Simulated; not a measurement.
CrB2:

```
Cr B
1.0
     2.97000    0.00000    0.00000
    -1.48500    2.57210    0.00000
     0.00000    0.00000    3.07000
Cr B
1 2
Cartesian
  0.0000 0.0000 0.0000
  1.4850 0.8574 1.5350
  0.0000 1.7147 1.5350
```

Base run:

| Item | Value |
| --- | --- |
| Program | unnamed code |
| Functional | PBEsol |
| Potentials or basis | built-in PAW |
| Cutoff | 420 eV |
| Density cutoff | 1680 eV |
| k mesh | 10 × 10 × 9 |
| Occupations | fermi-dirac, width 0.05 eV |
| Spin | collinear spin, ferromagnetic start |
| Starting moments | [3.0, 0.0, 0.0] μB |
| Hubbard terms | Cr d U = 3 eV |

Its results: band gap on the k mesh none (metal or under the smearing width); pressure 5.4 GPa; net moment 2.33 μB per cell; site moments Cr +2.33; B -0.07 μB.

Question: After a change of settings the same cell gave: band gap on the k mesh none (metal or under the smearing width); pressure 11.6 GPa; net moment 2.56 μB per cell; site moments Cr +2.57; B -0.09 μB. Which change was it?
A. functional from PBEsol to r2SCAN; cutoff from 420 eV to 500 eV; density cutoff from 1680 eV to 2000 eV; hubbard terms from Cr d U = 3 eV to none; hubbard projectors from ortho-atomic (the default) to none
B. hubbard terms from Cr d U = 3 eV to Cr d U = 8 eV
C. hubbard terms from Cr d U = 3 eV to Cr d U = 4 eV
D. hubbard terms from Cr d U = 3 eV to none; hubbard projectors from ortho-atomic (the default) to none

Answer: C.

Caveats: the magnetic or orbital state may not be the lowest; a cell with one magnetic atom can't hold antiferromagnetic order, which such compounds often take; the PAW data sets come from PBE, with cores solved anew for the run's functional, which leaves a small shift of forces and pressure; the U is typed as a test and isn't derived for this compound.

Not every run made on this cell is shown here.

Cost: 10 timed runs behind this (inputs of 3 atoms) took 1.7 to 70 s of wall time each (median 8.8 s), on 2 threads of AMD EPYC 9R45 (Zen 5) or Arm Neoverse V2. For example: LDA band structure, 1.7 s; r2SCAN band structure, 8.9 s. Launch command: `dft run input.yaml --threads 2 --pin off --max-ram 5632MiB --backend cpu --events-out ev --progress --plain --runs-dir out`. Each time covers all that its run computed. The hosts were shared, so the times are rough. The program was a development build.
